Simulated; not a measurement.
A plane-wave DFT run (scalar-relativistic PAW potentials unless the input names others): input and command.

```yaml
crystal:
  lattice:
    - [3.9859165616, -0.4265371966, -0.4265371966]
    - [-0.4265371966, 3.9859165616, -0.4265371966]
    - [-0.4265371966, -0.4265371966, 3.9859165616]
  atoms:
    - { symbol: Sr, position: [0.0, 0.0, 0.0] }
    - { symbol: Ti, position: [0.5, 0.5, 0.5] }
    - { symbol: O, position: [0.0, 0.5, 0.5] }
    - { symbol: O, position: [0.5, 0.0, 0.5] }
    - { symbol: O, position: [0.5, 0.5, 0.0] }
basis:
  ecutwfc: 420
kpoints:
  mp_grid: { grid: [8, 8, 8] }
hamiltonian:
  xc: pbe
scf:
  occupations: { method: fixed }
  max_iter: 100
output:
  forces: true
  eigenvalues: true
  stress: true
```

```bash
dft run input.yaml --threads 1 --pin off --max-ram 2560MiB --backend cpu --events-out ev --progress --plain --runs-dir out
```

Abridged log:
```
Basis set: ecut = 420 eV, 1195 PW (Γ), exchange–correlation on 54×54×54 points (8 copies of the dense FFT grid, shifted against one another)
Bands: 25, of which v1, the nominal top of the filled ones, is band 20 counted from 1 (19 counted from 0)
Symmetry: 12 space group operations
k-points: 65 of 512
SCF iter   1: F=—  HF=-7751.150255 eV  |F-HF|=—  |Δ(HF+E_count)|=         —  Δρ=6.64e-3  dr2=2.59e-2  ethr=1.77e-3  ⟨swp⟩=5.0  Hψ=7302  notcnv=0  defer=144
SCF iter   2: F=—  HF=-7751.165352 eV  |F-HF|=—  |Δ(HF+E_count)|=   1.51e-2  Δρ=1.28e-2  dr2=1.19e-1  ethr=6.48e-5  ⟨swp⟩=3.0  Hψ=3685  notcnv=0  defer=184
SCF iter   3: F=—  HF=-7751.149114 eV  |F-HF|=—  |Δ(HF+E_count)|=   1.62e-2  Δρ=1.89e-3  dr2=1.99e-3  ethr=6.48e-5  ⟨swp⟩=3.0  Hψ=2880  notcnv=0  defer=178
SCF iter   4: F=—  HF=-7751.148998 eV  |F-HF|=—  |Δ(HF+E_count)|=   1.16e-4  Δρ=4.19e-4  dr2=5.50e-5  ethr=4.99e-6  ⟨swp⟩=2.0  Hψ=2231  notcnv=0  defer=187
SCF iter   5: F=—  HF=-7751.149099 eV  |F-HF|=—  |Δ(HF+E_count)|=   1.01e-4  Δρ=1.60e-4  dr2=3.88e-6  ethr=1.37e-7  ⟨swp⟩=2.1  Hψ=2295  notcnv=0  defer=101
SCF iter   6: F=—  HF=-7751.149105 eV  |F-HF|=—  |Δ(HF+E_count)|=   6.90e-6  Δρ=2.73e-5  dr2=2.13e-7  ethr=9.69e-9  ⟨swp⟩=2.0  Hψ=2477  notcnv=0  defer=105
SCF iter   7: F=-7751.149106 eV  HF=-7751.149106 eV  |F-HF|=1.09e-9  |Δ(HF+E_count)|=   2.01e-7  Δρ=5.31e-6  dr2=1.38e-8  ethr=2.50e-10  ⟨swp⟩=11.7  Hψ=9135  notcnv=0
WARN: a fill by count may have filled part of one level: at k-index 0 the highest filled band, 10.178959 eV, and the lowest empty band, 10.178959 eV, stand 1.954e-14 eV apart, within the solve's uncertainty, 3.162e-4 eV. If they are one level, whatever splits it, however little, can move the result. A smearing (`scf.occupations.method` with a `width`) well over the split that the run's distortions make, where the deck can take one, can fill the level evenly. On an open shell (a free atom, a radical) an even fill, a smearing's or one that the run's symmetry operations hold, can lie tenths of an ...
SCF 1 converged in 7 iterations: F = -7751.149106 eV  dr2 = 1.38e-8
SCF converged after 7 iterations
Free energy (F): -7751.149106 eV
Harris-Foulkes:  -7751.149106 eV  (|F-HF|=1.09e-9)
Internal energy: -7751.149106 eV  (E = F + TS)
E sigma→0 (E₀):  -7751.149106 eV
Fermi energy:    10.375526 eV
--- Forces (eV/Å), atoms counted from 1 ---
  atom   1  Sr     0.00000000     0.00000000     0.00000000
  atom   2  Ti     0.00000000     0.00000000     0.00000000
  atom   3  O      0.00000000     0.00000000     0.00000000
  atom   4  O      0.00000000     0.00000000     0.00000000
  atom   5  O      0.00000000     0.00000000     0.00000000
--- Stress (GPa, compression-positive) ---
        4.721041      25.151013      25.151013
       25.151013       4.721041      25.151013
       25.151013      25.151013       4.721041
  P = ⅓ Tr σ = 4.7210 GPa (47.210 kbar)
```

One setting here is unusual or wrong in general: fixed occupations on a metal: they fill the same number of bands at every k-point, while the true filling differs from point to point (scf.occupations: {"method": "gaussian", "width": 0.05} → {"method": "fixed"}). For this cell it did little harm to the result: the run converged in 7 SCF iterations (reference: 6) with an energy at zero smearing 0.15 meV/atom above the reference's, pressure 4.72 GPa, largest force 0.000 eV/Å, no gap on the mesh. A reference run from the same start on usual settings converged with pressure 4.72 GPa, largest force 0.000 eV/Å, no gap on the mesh.

Time: 7.7 s on 1 thread of Intel(R) Xeon(R) Platinum 8259CL CPU @ 2.50GHz (Skylake/Cascade Lake), on a shared host, peak memory 0.43 GiB.